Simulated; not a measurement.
# Fitting the PBEsol energy curve of LaIn3

```cif
data_structure
_symmetry_space_group_name_H-M 'Pm-3m'
_symmetry_Int_Tables_number 221
_cell_length_a 4.7741
_cell_length_b 4.7741
_cell_length_c 4.7741
_cell_angle_alpha 90.000
_cell_angle_beta 90.000
_cell_angle_gamma 90.000
_cell_volume 108.81
loop_
_atom_site_label
_atom_site_type_symbol
_atom_site_symmetry_multiplicity
_atom_site_Wyckoff_symbol
_atom_site_fract_x
_atom_site_fract_y
_atom_site_fract_z
_atom_site_occupancy
La1 La 1 a 0.00000 0.00000 0.00000 1
In1 In 3 c 0.50000 0.50000 0.00000 1
```

The cell comes from a database or a generator and needn't be the stable form of this composition.

The cell was scaled at fixed shape and fractions and run with an electronic-structure code, all-electron LAPW, scalar-relativistic; PBEsol, k mesh 6 × 6 × 6 on the cell of 4 atoms, fermi-dirac occupations of 0.05 eV, no spin polarisation, no spin-orbit coupling. Energies are those that the program minimises, any entropy of the smearing included. For a metal such a mesh isn't converged to the digits shown.

```csv
V (Å³/atom),energy over the lowest row (meV/atom)
25.5699,1.90
26.1139,0.00
26.6580,2.16
27.2020,?
27.7461,16.90
28.2901,28.74
28.8341,43.12
```

**Question.** Fit the third-order Birch-Murnaghan form, give V0, B0 and B′, and predict the energy left open.

**Answer.** With y = (V0/V)^(2/3), E = E0 + (9 V0 B0/16) [(y - 1)³ B′ + (y - 1)² (6 - 4y)]. Least squares through the rows shown give V0 = 26.0861 Å³/atom, E0 = 0.00 meV, B0 = 57.53 GPa (1 eV/Å³ = 160.218 GPa) and B′ = 4.59, with a largest miss of 0.01 meV. At V = 27.2020 the form with these constants gives 7.93 meV; the run gave 7.92 meV an atom.

The PBEsol equation of state behind this (4 atoms in its input) took 39 s on 4 threads of Arm Neoverse V2. The host was shared, and the program was a development build.
